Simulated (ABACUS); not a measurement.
# SrFeO3 (Pm-3m) in ABACUS: equation of state

Aim: energy against volume of SrFeO3 in PBEsol, for its equilibrium volume and stiffness.

Program: ABACUS 3.10.1. These are calculated values, not measurements. Logs are shortened: lines on timing, memory, paths and dates and some standing lists are left out, and cuts for length are marked.

## 1. Starting point

Symmetry: Pm-3m, No. 221, cubic system. Conventional cell: a = 3.829 Å, b = 3.829 Å, c = 3.829 Å, α = 90.00°, β = 90.00°, γ = 90.00°. Sr (site symmetry m-3m) is surrounded by 12 O at 2.71 Å. Fe (site symmetry m-3m) has 6 O at 1.91 Å as nearest neighbours. O (site symmetry 4/mmm) has 2 Fe at 1.91 Å as nearest neighbours.

The cell is a database's computed one.

## 2. Equation of state, PBEsol, collinear spin, ferromagnetic start, 10.55 Å³/atom (volume scaled by 0.94)

File INPUT:

```
INPUT_PARAMETERS
suffix              SrFeO3
calculation         scf
basis_type          pw
pseudo_dir          ./
symmetry            1
dft_functional      pbesol
ecutwfc             90
pseudo_rcut         7
nspin               2
nbands              29
ks_solver           dav
smearing_method     fd
smearing_sigma      0.00367493
scf_thr             1e-08
scf_nmax            100
mixing_type         broyden
mixing_beta         0.4
cal_force           1
cal_stress          1
kpar                4
```

File STRU:

```
ATOMIC_SPECIES
Sr 87.6200 Sr.upf
Fe 55.8450 Fe.upf
O 15.9990 O.upf

LATTICE_CONSTANT
1.8897261246

LATTICE_VECTORS
3.7506528048 0.0000000000 0.0000000000
0.0000000000 3.7506528048 0.0000000000
0.0000000000 0.0000000000 3.7506528048

ATOMIC_POSITIONS
Direct

Sr
0.0
1
0.0000000000 0.0000000000 0.0000000000 1 1 1 mag 0

Fe
0.0
1
0.5000000000 0.5000000000 0.5000000000 1 1 1 mag 3

O
0.0
3
0.5000000000 0.5000000000 0.0000000000 1 1 1 mag 0
0.5000000000 0.0000000000 0.5000000000 1 1 1 mag 0
0.0000000000 0.5000000000 0.5000000000 1 1 1 mag 0
```

File KPT:

```
K_POINTS
0
Gamma
7 7 7 0 0 0
```

Potentials or basis: PseudoDojo NC SR 0.4.1 PBEsol standard, plane waves.

Launch:

```console
> OMP_NUM_THREADS=1 mpirun -np 4 abacus > log
```

running log:

```text
ABACUS v3.10.1

               Atomic-orbital Based Ab-initio Computation at UStc

 ------------------------------------------------------------------------------------

 READING GENERAL INFORMATION
                           global_out_dir = OUT.SrFeO3/
                           global_in_card = INPUT
                               pseudo_dir = ./
                              orbital_dir =
                                    DSIZE = 4
                                    GSIZE = 1

 READING UNITCELL INFORMATION
                                    ntype = 3
                  lattice constant (Bohr) = 1.88973
              lattice constant (Angstrom) = 1

 READING ATOM TYPE 1
                               atom label = Sr
                      L=0, number of zeta = 1
                      L=1, number of zeta = 1
                      L=2, number of zeta = 1
             number of atom for this type = 1
               magnetization of element 1 = 0

 READING ATOM TYPE 2
                               atom label = Fe
                      L=0, number of zeta = 1
                      L=1, number of zeta = 1
                      L=2, number of zeta = 1
             number of atom for this type = 1
               magnetization of element 2 = 3

 READING ATOM TYPE 3
                               atom label = O
                      L=0, number of zeta = 1
                      L=1, number of zeta = 1
                      L=2, number of zeta = 1
             number of atom for this type = 3
               magnetization of element 3 = 0

                        TOTAL ATOM NUMBER = 5
DIRECT COORDINATES
    atom                   x                   y                   z     mag                  vx                  vy                  vz
taud_Sr1            0.0000000000        0.0000000000        0.0000000000  0.0000        0.0000000000        0.0000000000        0.0000000000
taud_Fe1            0.5000000000        0.5000000000        0.5000000000  3.0000        0.0000000000        0.0000000000        0.0000000000
taud_O1            0.5000000000        0.5000000000        0.0000000000  0.0000        0.0000000000        0.0000000000        0.0000000000
taud_O2            0.5000000000        0.0000000000        0.5000000000  0.0000        0.0000000000        0.0000000000        0.0000000000
taud_O3            0.0000000000        0.5000000000        0.5000000000  0.0000        0.0000000000        0.0000000000        0.0000000000

                          Volume (Bohr^3) = 356.055
                             Volume (A^3) = 52.7619

 Lattice vectors: (Cartesian coordinate: in unit of a_0)
             +3.75065                  +0                  +0
                   +0            +3.75065                  +0
                   +0                  +0            +3.75065
 Reciprocal vectors: (Cartesian coordinate: in unit of 2 pi/a_0)
             +0.26662                  -0                  +0
                   -0            +0.26662                  -0
                   +0                  -0            +0.26662
 The esolver type has been set to : ksdft_pw

                PAO radial cut off (Bohr) = 7

 Read in pseudopotential file is Sr.upf
                     pseudopotential type = NC
          exchange-correlation functional = PBESOL
                 nonlocal core correction = 1
                        valence electrons = 10
                                     lmax = 2
                           number of zeta = 3
                     number of projectors = 6
                           L of projector = 0
[... 5 lines left out ...]
                PAO radial cut off (Bohr) = 7

 Read in pseudopotential file is Fe.upf
                     pseudopotential type = NC
          exchange-correlation functional = PBESOL
                 nonlocal core correction = 1
                        valence electrons = 16
                                     lmax = 2
                           number of zeta = 4
                     number of projectors = 6
                           L of projector = 0
[... 5 lines left out ...]
                PAO radial cut off (Bohr) = 7

 Read in pseudopotential file is O.upf
                     pseudopotential type = NC
          exchange-correlation functional = PBESOL
                 nonlocal core correction = 1
                        valence electrons = 6
                                     lmax = 2
                           number of zeta = 2
                     number of projectors = 5
                           L of projector = 0
                           L of projector = 0
                           L of projector = 1
                           L of projector = 1
                           L of projector = 2
     initial pseudo atomic orbital number = 27
 The readin total magnetization is 3

 SETUP THE ELECTRONS NUMBER
            electron number of element Sr = 10
      total electron number of element Sr = 10
[... 66 lines left out ...]
[... 12 lines left out ...]
      19  0.42857143  0.28571429  0.42857143  0.0700     122
      20  0.42857143  0.42857143  0.42857143  0.0233     171

                               nkstot now = 20
[... K-POINTS DIRECT COORDINATES: 20 rows ...]

           k-point number in this process = 5
       minimum distributed K point number = 5
[... stars of the k points ...]
                             nks(nspin=2) = 10
                          nkstot(nspin=2) = 40

[... K-POINTS CARTESIAN COORDINATES: 10 rows ...]

[... K-POINTS DIRECT COORDINATES: 10 rows ...]

 SETUP PLANE WAVES FOR WAVE FUNCTIONS
     energy cutoff for wavefunc (unit:Ry) = 90
              fft grid for wave functions = [ 45, 45, 45 ]
                    number of plane waves = 5743
                         number of sticks = 385

 PARALLEL PW FOR WAVE FUNCTIONS
     PROC   COLUMNS(POT)             PW
        1            385           5743
 --------------- sum -------------------
        1            385           5743

 SETUP NONLOCAL PSEUDOPOTENTIALS IN PLANE WAVE BASIS
 Sr non-local projectors:
 projector 1 L=0
 projector 2 L=0
 projector 3 L=1
 projector 4 L=1
 projector 5 L=2
 projector 6 L=2
 Fe non-local projectors:
 projector 1 L=0
 projector 2 L=0
 projector 3 L=1
 projector 4 L=1
 projector 5 L=2
 projector 6 L=2
 O non-local projectors:
 projector 1 L=0
 projector 2 L=0
 projector 3 L=1
 projector 4 L=1
 projector 5 L=2
      TOTAL NUMBER OF NONLOCAL PROJECTORS = 75

 Init Non-Local PseudoPotential table :
 Init Non-Local-Pseudopotential done.

                                     npwx = 5147

 Make real space PAO into reciprocal space.
       max mesh points in Pseudopotential = 701
     dq(describe PAO in reciprocal space) = 0.01
                                    max q = 1143

 number of pseudo atomic orbitals for Sr is 3
WARNING: norm of atomic wavefunction # 3 of atomic type Sr is 0.96965, renormalized

 number of pseudo atomic orbitals for Fe is 4
WARNING: norm of atomic wavefunction # 3 of atomic type Fe is 0.999977, renormalized
WARNING: norm of atomic wavefunction # 4 of atomic type Fe is 0.996725, renormalized

 number of pseudo atomic orbitals for O is 2
WARNING: norm of atomic wavefunction # 2 of atomic type O is 0.999978, renormalized

 -------------------------------------------
 SELF-CONSISTENT
 -------------------------------------------
                                 init_chg = atomic

 PW ALGORITHM --------------- ION=   1  ELEC=   1--------------------------------

          total magnetism (Bohr mag/cell) = 3.38138
       absolute magnetism (Bohr mag/cell) = 3.42562
                        nelec for spin up = 23.6907
                      nelec for spin down = 20.3093
[... 177 lines left out ...]
 Density error is 6.19884685742e-09
                          Error Threshold = 8.66931100355e-11
----------------------------------------------------------
     Energy           Rydberg                 eV
----------------------------------------------------------
 E_KohnSham     -418.0299764956      -5687.5896151459
 E_KS(sigma->0) -418.0295648395      -5687.5840142773
 E_Harris       -418.0292056753      -5687.5791275977
 E_band         -22.9956100453       -312.8713256019
 E_one_elec     -181.3093410316      -2466.8401386547
 E_Hartree      117.1231212361       1593.5418163556
 E_xc           -76.7554261817       -1044.3111484895
 E_Ewald        -277.0875072062      -3769.9689426199
 E_entropy(-TS) -0.0008233122        -0.0112017373
 E_descf        0.0000000000         0.0000000000
 E_exx          0.0000000000         0.0000000000
 E_Fermi        0.8855094472         12.0479741152
----------------------------------------------------------

 charge density convergence is achieved
 final etot is -5687.5896151 eV
 EFERMI = 12.047974115 eV

 STATE ENERGY(eV) AND OCCUPATIONS    NSPIN == 2
SPIN UP :
 1/5 kpoint (Cartesian) = 0.0000 0.0000 0.0000 (5137 pws)
       1       -77.7244     0.00291545
       2       -43.9558     0.00291545
       3       -43.9558     0.00291545
       4       -43.9558     0.00291545
       5       -20.7346     0.00291545
       6       -7.13642     0.00291545
[... 145 lines left out ...]
      28        19.3859    6.41857e-66
      29        20.2148    4.05646e-73

SPIN DOWN :
 1/5 kpoint (Cartesian) = 0.0000 0.0000 0.0000 (5137 pws)
       1       -74.7551     0.00291545
       2       -40.8805     0.00291545
       3       -40.8805     0.00291545
       4       -40.8805     0.00291545
       5       -20.7227     0.00291545
       6       -6.87554     0.00291545
[... 21 lines left out ...]
      28        18.7276    2.79350e-61
      29        20.0439    1.03047e-72

[... levels at 4 further k points ...]

------------------------------------------------------------------------------------------
 TOTAL-FORCE (eV/Angstrom)
------------------------------------------------------------------------------------------
                       Sr1         0.0000000000         0.0000000000         0.0000000000
                       Fe1         0.0000000000         0.0000000000         0.0000000000
                        O1         0.0000000000         0.0000000000         0.0000000000
                        O2         0.0000000000         0.0000000000         0.0000000000
                        O3         0.0000000000         0.0000000000         0.0000000000
------------------------------------------------------------------------------------------

----------------------------------------------------------------
 TOTAL-STRESS (KBAR)
----------------------------------------------------------------
        37.5619429316        -0.0000000000         0.0000000000
        -0.0000000000        37.5619429316        -0.0000000000
         0.0000000000        -0.0000000000        37.5619429316
----------------------------------------------------------------
 TOTAL-PRESSURE: 37.561943 KBAR

 --------------------------------------------
 !FINAL_ETOT_IS -5687.5896151459000976 eV
 --------------------------------------------
```

Run time: 37 s. Hardware: 4 MPI ranks of AMD EPYC 7R43 (Zen 3), shared host; peak memory 0.64 GiB.

Results:

```
Free energy            : -5687.5896 eV
Pressure               : 3.8 GPa
Band gap on the k mesh : none (metal or under the smearing width)
Net moment             : 3.24 μB per cell
Absolute moment        : 3.33 μB per cell
```

Caveat: a cell with one magnetic atom can't hold antiferromagnetic order, which such compounds often take; semilocal functionals often make such compounds metallic where correlation or magnetic order opens a gap, which also shifts bond lengths.

## 3. Equation of state, PBEsol, collinear spin, ferromagnetic start, 10.78 Å³/atom (volume scaled by 0.96)

INPUT is that of step 2.

STRU, as its differences from that of step 2:

```diff
@@ -9,5 +9,5 @@
 LATTICE_VECTORS
-3.7506528048 0.0000000000 0.0000000000
-0.0000000000 3.7506528048 0.0000000000
-0.0000000000 0.0000000000 3.7506528048
+3.7770667230 0.0000000000 0.0000000000
+0.0000000000 3.7770667230 0.0000000000
+0.0000000000 0.0000000000 3.7770667230
```

KPT is that of step 2.

Potentials or basis: PseudoDojo NC SR 0.4.1 PBEsol standard, plane waves.

Launch:

```console
> OMP_NUM_THREADS=1 mpirun -np 4 abacus > log
```

It took 49 s on 4 MPI ranks of AMD EPYC 7R43 (Zen 3), shared host; peak memory 0.64 GiB.

Results (log left out):

```yaml
Free_energy: -5687.6028 eV
Pressure: 0.1 GPa
Band_gap_on_the_k_mesh: none (metal or under the smearing width)
Net_moment: 3.31 μB per cell
Absolute_moment: 3.40 μB per cell
```

Caveat: a cell with one magnetic atom can't hold antiferromagnetic order, which such compounds often take; semilocal functionals often make such compounds metallic where correlation or magnetic order opens a gap, which also shifts bond lengths.

## 4. Equation of state, PBEsol, collinear spin, ferromagnetic start, 11.00 Å³/atom (volume scaled by 0.98)

INPUT is that of step 3.

STRU, as its differences from that of step 3:

```diff
@@ -9,5 +9,5 @@
 LATTICE_VECTORS
-3.7770667230 0.0000000000 0.0000000000
-0.0000000000 3.7770667230 0.0000000000
-0.0000000000 0.0000000000 3.7770667230
+3.8031162822 0.0000000000 0.0000000000
+0.0000000000 3.8031162822 0.0000000000
+0.0000000000 0.0000000000 3.8031162822
```

KPT is that of step 3.

Launch:

```console
> OMP_NUM_THREADS=1 mpirun -np 4 abacus > log
```

It took 43 s on 4 MPI ranks of AMD EPYC 7R43 (Zen 3), shared host; peak memory 0.64 GiB.

It converged, with:

```yaml
Free_energy: -5687.5950 eV
Pressure: -2.1 GPa
Band_gap_on_the_k_mesh: none (metal or under the smearing width)
Net_moment: 3.54 μB per cell
Absolute_moment: 3.60 μB per cell
```

Caveat: a cell with one magnetic atom can't hold antiferromagnetic order, which such compounds often take; semilocal functionals often make such compounds metallic where correlation or magnetic order opens a gap, which also shifts bond lengths.

## 5. Equation of state, PBEsol, collinear spin, ferromagnetic start, 11.23 Å³/atom

INPUT is that of step 4.

STRU, as its differences from that of step 4:

```diff
@@ -9,5 +9,5 @@
 LATTICE_VECTORS
-3.8031162822 0.0000000000 0.0000000000
-0.0000000000 3.8031162822 0.0000000000
-0.0000000000 0.0000000000 3.8031162822
+3.8288137933 0.0000000000 0.0000000000
+0.0000000000 3.8288137933 0.0000000000
+0.0000000000 0.0000000000 3.8288137933
```

KPT is that of step 4.

Launch:

```console
> OMP_NUM_THREADS=1 mpirun -np 4 abacus > log
```

It took 36 s on 4 MPI ranks of AMD EPYC 7R43 (Zen 3), shared host; peak memory 0.64 GiB.

Results (log left out):

* Free energy: -5687.5735 eV
* Pressure: -4.3 GPa
* Band gap on the k mesh: none (metal or under the smearing width)
* Net moment: 3.75 μB per cell
* Absolute moment: 3.79 μB per cell

Caveat: a cell with one magnetic atom can't hold antiferromagnetic order, which such compounds often take; semilocal functionals often make such compounds metallic where correlation or magnetic order opens a gap, which also shifts bond lengths.

## 6. Equation of state, PBEsol, collinear spin, ferromagnetic start, 11.45 Å³/atom (volume scaled by 1.02)

INPUT is that of step 5.

STRU, as its differences from that of step 5:

```diff
@@ -9,5 +9,5 @@
 LATTICE_VECTORS
-3.8288137933 0.0000000000 0.0000000000
-0.0000000000 3.8288137933 0.0000000000
-0.0000000000 0.0000000000 3.8288137933
+3.8541709150 0.0000000000 0.0000000000
+0.0000000000 3.8541709150 0.0000000000
+0.0000000000 0.0000000000 3.8541709150
```

KPT is that of step 5.

Potentials or basis: PseudoDojo NC SR 0.4.1 PBEsol standard, plane waves.

Launch:

```console
> OMP_NUM_THREADS=1 mpirun -np 4 abacus > log
```

It took 38 s on 4 MPI ranks of AMD EPYC 7R43 (Zen 3), shared host; peak memory 0.64 GiB.

It converged, with:

- Free energy: -5687.5340 eV
- Pressure: -7.0 GPa
- Band gap on the k mesh: none (metal or under the smearing width)
- Net moment: 3.80 μB per cell
- Absolute moment: 3.84 μB per cell

Caveat: a cell with one magnetic atom can't hold antiferromagnetic order, which such compounds often take; semilocal functionals often make such compounds metallic where correlation or magnetic order opens a gap, which also shifts bond lengths.

## 7. Equation of state, PBEsol, collinear spin, ferromagnetic start, 11.67 Å³/atom (volume scaled by 1.04)

INPUT is that of step 6.

STRU, as its differences from that of step 6:

```diff
@@ -9,5 +9,5 @@
 LATTICE_VECTORS
-3.8541709150 0.0000000000 0.0000000000
-0.0000000000 3.8541709150 0.0000000000
-0.0000000000 0.0000000000 3.8541709150
+3.8791987002 0.0000000000 0.0000000000
+0.0000000000 3.8791987002 0.0000000000
+0.0000000000 0.0000000000 3.8791987002
```

KPT is that of step 6.

Launch:

```console
> OMP_NUM_THREADS=1 mpirun -np 4 abacus > log
```

It took 35 s on 4 MPI ranks of AMD EPYC 7R43 (Zen 3), shared host; peak memory 0.68 GiB.

Results (log left out):

```yaml
Free_energy: -5687.4755 eV
Pressure: -9.7 GPa
Band_gap_on_the_k_mesh: none (metal or under the smearing width)
Net_moment: 3.82 μB per cell
Absolute_moment: 3.86 μB per cell
```

Caveat: a cell with one magnetic atom can't hold antiferromagnetic order, which such compounds often take; semilocal functionals often make such compounds metallic where correlation or magnetic order opens a gap, which also shifts bond lengths.

## 8. Equation of state, PBEsol, collinear spin, ferromagnetic start, 11.90 Å³/atom (volume scaled by 1.06)

INPUT is that of step 7.

STRU, as its differences from that of step 7:

```diff
@@ -9,5 +9,5 @@
 LATTICE_VECTORS
-3.8791987002 0.0000000000 0.0000000000
-0.0000000000 3.8791987002 0.0000000000
-0.0000000000 0.0000000000 3.8791987002
+3.9039076383 0.0000000000 0.0000000000
+0.0000000000 3.9039076383 0.0000000000
+0.0000000000 0.0000000000 3.9039076383
```

KPT is that of step 7.

Launch:

```console
> OMP_NUM_THREADS=1 mpirun -np 4 abacus > log
```

Wall time 52 s (4 MPI ranks of AMD EPYC 7R43 (Zen 3), shared host); peak memory 0.68 GiB.

It converged, with:

- Free energy: -5687.3997 eV
- Pressure: -12.0 GPa
- Band gap on the k mesh: none (metal or under the smearing width)
- Net moment: 3.83 μB per cell
- Absolute moment: 3.88 μB per cell

Caveat: a cell with one magnetic atom can't hold antiferromagnetic order, which such compounds often take; semilocal functionals often make such compounds metallic where correlation or magnetic order opens a gap, which also shifts bond lengths.

## 9. Equation of state, PBEsol, collinear spin, ferromagnetic start

Potentials or basis: PseudoDojo NC SR 0.4.1 PBEsol standard, plane waves.

This step only gathers the single runs of the series.

What came out:

* Equilibrium volume: 10.82 Å³/atom (rough: see the caveat)
* Bulk modulus: 116 GPa (rough)

Energy against volume, from the lowest point:
```csv
volume (Å³/atom),energy (meV/atom)
10.552,2.64
10.777,0.00
11.001,1.56
11.226,5.87
11.450,13.77
11.675,25.46
11.899,40.63
```

Caveat: the fit is doubtful: noisy points or a state that changes with volume.
